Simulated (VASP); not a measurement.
# WS2 (P6_3/mmc) in VASP: settings compared

One crystal, WS2, is run at these levels: rev-vdW-DF2, PBE, r2SCAN+rVV10; tasks: relaxation of cell and atoms.

Program: VASP 6.6.1. These are calculated values, not measurements. Logs are shortened: lines on timing, memory, paths and dates and some standing lists are left out, and cuts for length are marked.

**1. The crystal as given**

The structure is hexagonal, space group P6_3/mmc (No. 194). The conventional cell has a = 3.180 Å, b = 3.180 Å, c = 12.500 Å, α = 90.00°, β = 90.00°, γ = 120.00°. W (site symmetry -6m2) has 6 S at 2.41 Å as nearest neighbours. S (site symmetry 3m) has 3 W at 2.41 Å as nearest neighbours.

**2. Relaxation of cell and atoms, rev-vdW-DF2**

Input file INCAR:

```
SYSTEM = WS2
AGGAC = 0.0
ALGO = Normal
EDIFF = 1E-6
EDIFFG = -0.01
ENCUT = 600
GGA = MK
IBRION = 2
ISIF = 3
ISMEAR = 0
KPAR = 2
LASPH = .True.
LCHARG = .False.
LREAL = .False.
LUSE_VDW = .True.
LWAVE = .False.
NELM = 80
NSW = 90
PARAM1 = 0.1234
PARAM2 = 0.711357
PREC = Accurate
SIGMA = 0.03
ZAB_VDW = -1.8867
```

Input file KPOINTS:

```
k-points
0
Gamma
  12 12 3
  0 0 0
```

Input file POSCAR:

```
WS2
1.0
    3.1800000000      0.0000000000      0.0000000000
   -1.5900000000      2.7539607800      0.0000000000
    0.0000000000      0.0000000000     12.5000000000
W S
2 4
Direct
    0.3333333300      0.6666666700      0.2500000000
    0.6666666700      0.3333333300      0.7500000000
    0.3333333300      0.6666666700      0.6250000000
    0.6666666700      0.3333333300      0.1250000000
    0.3333333300      0.6666666700      0.8750000000
    0.6666666700      0.3333333300      0.3750000000
```

Potentials or basis: VASP PAW PBE potentials, release 64 (W_sv, S).

Command:

```
$ cat potpaw_PBE.64/W_sv/POTCAR potpaw_PBE.64/S/POTCAR > POTCAR
$ mpirun -np 2 vasp_std > vasp.out
```

OUTCAR:

```text
SYSTEM = WS2
   EDIFF = 1E-6
   EDIFFG = -0.01
   ENCUT = 600
   GGA = MK
   IBRION = 2
   ISIF = 3
   ISMEAR = 0
   LASPH = .True.
   LREAL = .False.
   NELM = 80
   NSW = 90
   PREC = Accurate

 ion  position               nearest neighbor table
   1  0.333  0.667  0.250-   4 2.41   6 2.41   4 2.41   6 2.41   4 2.41   6 2.41
   2  0.667  0.333  0.750-   3 2.41   5 2.41   3 2.41   5 2.41   3 2.41   5 2.41
   3  0.333  0.667  0.625-   2 2.41   2 2.41   2 2.41
   4  0.667  0.333  0.125-   1 2.41   1 2.41   1 2.41
   5  0.333  0.667  0.875-   2 2.41   2 2.41   2 2.41
   6  0.667  0.333  0.375-   1 2.41   1 2.41   1 2.41

  LATTYP: Found a hexagonal cell.
 ALAT       =     3.1800000000
 C/A-ratio  =     3.9308176101

  Lattice vectors:

 A1 = (   3.1800000000,   0.0000000000,   0.0000000000)
 A2 = (  -1.5900000000,   2.7539607800,   0.0000000000)
 A3 = (   0.0000000000,   0.0000000000,  12.5000000000)

Analysis of symmetry for initial positions (statically):
=====================================================================
 Subroutine PRICEL returns:
 Original cell was already a primitive cell.

 Routine SETGRP: Setting up the symmetry group for a
 hexagonal supercell.

 Subroutine GETGRP returns: Found 24 space group operations
 (whereof 12 operations were pure point group operations)
 out of a pool of 24 trial point group operations.

The static configuration has the point symmetry D_3d.
 The point group associated with its full space group is D_6h.

Analysis of symmetry for dynamics (positions and initial velocities):
=====================================================================
 Subroutine PRICEL returns:
 Original cell was already a primitive cell.

 Routine SETGRP: Setting up the symmetry group for a
 hexagonal supercell.

 Subroutine GETGRP returns: Found 24 space group operations
 (whereof 12 operations were pure point group operations)
 out of a pool of 24 trial point group operations.

The dynamic configuration has the point symmetry D_3d.
 The point group associated with its full space group is D_6h.

 Subroutine INISYM returns: Found 24 space group operations
 (whereof 12 operations are pure point group operations),
 and found     1 'primitive' translations

----------------------------------------------------------------------------------------
[... 118 lines left out ...]
   IALGO  =     38    algorithm
   IMIX   =      4    mixing-type and parameters
     AMIX     =   0.40;   BMIX     =  1.00
     AMIX_MAG =   1.60;   BMIX_MAG =  1.00
  volume/ion in A,a.u.               =      18.24       123.12
  Fermi-wavevector in a.u.,A,eV,Ry     =   1.277353  2.413847 22.199689  1.631631
  Thomas-Fermi vector in A             =   2.409958
   LORBIT       =      0    0 simple, 1 ext, 2 COOP (PROOUT), +10 PAW based schemes
   GGA     = MK    functional components
   LHFCALC =     F    Hartree Fock is set to
   AEXX    =    0.0000 exact exchange contribution
   IVDW_NL    =     1    kernel type
   BPARAM     = 6.3000
   IVDW    =     0    specifies the selected vdW correction
   LEPSILON=     F    determine dielectric tensor
   LRPA    =     F    only Hartree local field effects (RPA)
 conjugate gradient relaxation of ions
 non-spin polarized calculation
 Gauss-broadening in eV      SIGMA  =   0.03
  energy-cutoff  :      600.00
  volume of cell :      109.47
 maximum number of plane-waves:      3677
 NGX is ok and might be reduce to    28
   NGX = 13   NGY = 13   NGZ = 49

--------------------------------------- Ionic step        1  -------------------------------------------

 number of electron      51.9999998 magnetization

 Free energy of the ion-electron system (eV)
  ---------------------------------------------------
  ext. energy  EPLUGINS =         0.00000000
  ---------------------------------------------------
  free energy    TOTEN  =       -37.06783990 eV

  energy without entropy =      -37.06783990  energy(sigma->0) =      -37.06783990

------------------------ aborting loop because EDIFF is reached ----------------------------------------

  FORCE on cell =-STRESS in cart. coord.  units (eV):
  Direction    XX          YY          ZZ          XY          YZ          ZX
  --------------------------------------------------------------------------------------
  -------------------------------------------------------------------------------------
  Total       -0.0816176     -0.0816176      1.2296125      0.0000000      0.0000000      0.0000000
  in kB       -1.1945372     -1.1945372     17.9963309      0.0000000      0.0000000      0.0000000
  external PRESSURE =       5.2024188 kB  Pullay stress =       0.0000000 kB
[... 109 lines left out ...]
  energy  without entropy=      -37.0730583754  energy(sigma->0) =      -37.07305838

Total vdW correction in eV:      6.2580769

[... ionic steps 4 to 12 ...]

--------------------------------------- Ionic step       13  -------------------------------------------

 number of electron      51.9999997 magnetization

------------------------ aborting loop because EDIFF is reached ----------------------------------------
[... 79 lines left out ...]
--------------------------------------- Ionic step       15  -------------------------------------------

 number of electron      51.9999997 magnetization

 Free energy of the ion-electron system (eV)
  ---------------------------------------------------
  ext. energy  EPLUGINS =         0.00000000
  ---------------------------------------------------
  free energy    TOTEN  =       -37.07685904 eV

  energy without entropy =      -37.07685904  energy(sigma->0) =      -37.07685904

 E-fermi :   7.3522     XC(G=0): -10.9742

 val. band max:        7.1462828953   @ k =   0.0000   0.0000   0.0000
 cond. band min:       8.1237321712   @ k =   0.1667   0.1667   0.0000
 fundamental gap:      0.9774492759
 Fermi energy:         7.3522388177

 k-point     1 :       0.0000    0.0000    0.0000
  band No.  band energies     occupation
      1     -67.4875      2.00000
      2     -67.4875      2.00000
      3     -31.7181      2.00000
      4     -31.7180      2.00000
      5     -31.5535      2.00000
      6     -31.5535      2.00000
[... 805 lines left out ...]
     30       9.2964      0.00000
     31      10.1722      0.00000

 [... further k-points ...]

------------------------ aborting loop because EDIFF is reached ----------------------------------------

  FORCE on cell =-STRESS in cart. coord.  units (eV):
  Direction    XX          YY          ZZ          XY          YZ          ZX
  --------------------------------------------------------------------------------------
  -------------------------------------------------------------------------------------
  Total        0.0128960      0.0128960     -0.0416080      0.0000000      0.0000000      0.0000000
  in kB        0.1911743      0.1911743     -0.6168078      0.0000000      0.0000000      0.0000000
  external PRESSURE =      -0.0781531 kB  Pullay stress =       0.0000000 kB
[... 25 lines left out ...]
  energy  without entropy=      -37.0768590362  energy(sigma->0) =      -37.07685904

Total vdW correction in eV:      6.1996203

 reached required accuracy - stopping structural energy minimisation
```

CONTCAR:

```text
WS2
   1.00000000000000
     3.1701134569032305   -0.0000000000000000   -0.0000000000000000
    -1.5850567284516153    2.7453987825603470    0.0000000000000000
     0.0000000000000000    0.0000000000000000   12.4181530548635326
  W               S
     2     4
Direct
     0.3333333300000021    0.6666666699999979    0.2500000000000000
     0.6666666699999979    0.3333333300000021    0.7500000000000000
     0.3333333300000021    0.6666666699999979    0.6229214931898046
     0.6666666699999979    0.3333333300000021    0.1229214931898047
     0.3333333300000021    0.6666666699999979    0.8770785068101954
     0.6666666699999979    0.3333333300000021    0.3770785068101953

  0.00000000E+00  0.00000000E+00  0.00000000E+00
  0.00000000E+00  0.00000000E+00  0.00000000E+00
  0.00000000E+00  0.00000000E+00  0.00000000E+00
  0.00000000E+00  0.00000000E+00  0.00000000E+00
  0.00000000E+00  0.00000000E+00  0.00000000E+00
  0.00000000E+00  0.00000000E+00  0.00000000E+00
```

Wall time 41 min (2 MPI ranks of Intel Xeon Platinum 8259CL at 2.50GHz (Skylake/Cascade Lake), shared host); peak memory 0.74 GiB.

Results:

```yaml
Free_energy: -37.0769 eV
Relaxed_volume: 18.01 Å³/atom
Relaxed_cell: a = 3.170 Å, b = 3.170 Å, c = 12.418 Å, α = 90.00°, β = 90.00°, γ = 120.00°
Space_group_after_relaxing_to_0.05_Å: P6_3/mmc (No. 194)
Energy_gained_by_relaxing: 1.5 meV/atom
Ionic_steps: 15
Pressure_after_relaxing: 0.0 GPa
Largest_force_after_relaxing: 0.007 eV/Å
Band_gap_on_the_k_mesh: 0.98 eV, indirect (least direct gap 1.80 eV)
```

Forces on the atoms (eV/Å):
```
W    0.000  0.000  0.000
W    0.000  0.000  0.000
S    0.000  0.000  0.007
S    0.000  0.000  0.007
S    0.000  0.000 -0.007
S    0.000  0.000 -0.007
```

The path:
| step | energy change (eV) | largest force (eV/Å) | pressure (GPa) | volume (Å³) |
| --- | --- | --- | --- | --- |
| 1 | 0.0000 | 0.2526 | 0.52 | 109.47 |
| 2 | 0.0041 | 0.2655 | -2.13 | 110.41 |
| 3 | -0.0052 | 0.0270 | -0.64 | 109.87 |
| 4 | -0.0067 | 0.0315 | 0.19 | 109.03 |
| 5 | -0.0069 | 0.0307 | -0.04 | 109.26 |
| 6 | -0.0073 | 0.0342 | -0.02 | 109.14 |
| 7 | -0.0081 | 0.0465 | 0.11 | 108.79 |
| 8 | -0.0085 | 0.0710 | 0.35 | 108.08 |
| 9 | -0.0086 | 0.0620 | 0.30 | 108.07 |
| 10 | -0.0089 | 0.0340 | 0.13 | 108.03 |
| 11 | -0.0087 | 0.0207 | -0.18 | 107.94 |
| 12 | -0.0089 | 0.0166 | 0.02 | 108.00 |
| 13 | -0.0089 | 0.0140 | 0.03 | 108.01 |
| 14 | -0.0090 | 0.0070 | 0.02 | 108.03 |
| 15 | -0.0090 | 0.0069 | -0.01 | 108.08 |

Final structure:
```cif
data_structure
_symmetry_space_group_name_H-M 'P 1'
_symmetry_Int_Tables_number 1
_cell_length_a 3.1701
_cell_length_b 3.1701
_cell_length_c 12.4182
_cell_angle_alpha 90.000
_cell_angle_beta 90.000
_cell_angle_gamma 120.000
_cell_volume 108.08
loop_
_atom_site_label
_atom_site_type_symbol
_atom_site_fract_x
_atom_site_fract_y
_atom_site_fract_z
_atom_site_occupancy
W1 W 0.33333 0.66667 0.25000 1
W2 W 0.66667 0.33333 0.75000 1
S1 S 0.33333 0.66667 0.62292 1
S2 S 0.66667 0.33333 0.12292 1
S3 S 0.33333 0.66667 0.87708 1
S4 S 0.66667 0.33333 0.37708 1
```

Caveat: the PAW data sets were made with another functional, which shifts forces and pressure a little; spin-orbit coupling is left out, which moves the levels of the heavy elements; an odd mesh through Γ misses points on the zone boundary, where band edges often lie.

[end of part 1 of 4]
